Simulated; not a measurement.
**A vibration from a frozen displacement in TiSi**

Method: DFT r2SCAN, scalar-relativistic, plane waves, PAW. Cutoff 500 eV, Γ-centred 12×6×10 k-points, Gaussian smearing of 0.15 eV. No spin polarisation. Energies are free energies at this smearing, counted from the undisturbed cell; pressure is positive in compression.

Reference structure (relaxed at this level; with this scan's settings it stands at 0.1 GPa; it needn't be the usual structure):

```
Ti Si
1.0
     3.62650    0.00000    0.00000
     0.00000    7.61547    0.00000
     0.00000    0.00000    4.16785
Ti Si
4 4
Direct
  0.00000 0.50000 0.05075
  0.50000 0.50000 0.55075
  0.50000 0.00000 0.55075
  0.00000 0.00000 0.05075
  0.00000 0.75000 0.55075
  0.00000 0.25000 0.55075
  0.50000 0.25000 0.05075
  0.50000 0.75000 0.05075
```

Atom 1 (Ti) is moved by x along the Cartesian unit vector (1.000, 0.000, 0.000); the cell and all other atoms stay fixed. The cell's volume is 115.11 Å³; the moved atoms weigh 47.867 u together and the others 255.941 u.

```csv
x (Å),ΔE (meV/cell),total force on the moved atoms along the move (eV/Å),pressure (GPa)
-0.1000,60.09,1.2018,0.3154
-0.0600,21.63,0.7210,0.1541
0.0000,0.00,0.0000,0.0628
0.0800,38.46,-0.9614,0.2249
```

**Question.** What frequency belongs to this motion?

**Answer.** The force constant is k = −dF/dx = 12.017 eV/Å², from the parabola through x = -0.0600, 0 and 0.0800. In every cell the moved atoms swing against the rest, so the mass is μ = m₁m₂/(m₁ + m₂) = 40.325 u, and ν̃ = 521.5 cm⁻¹ × √(|k|/μ) = 285 cm⁻¹. The pattern needn't be a normal mode: ν̃² is then a weighted mean of the squared nonzero frequencies at the zone centre of this cell, so it lies between the lowest and the highest of them.

**Question.** How far does the harmonic law reach?

**Answer.** At x = -0.100 Å, kx²/2 = 60.09 meV against the computed 60.09 meV (+0.0 %): the well is still close to harmonic there.

In a metal these slopes depend on the k mesh and the smearing.

Cost: 4 runs of about 5 core-minutes in all, on Intel Xeon 6975P-C (Granite Rapids) (shared hosts).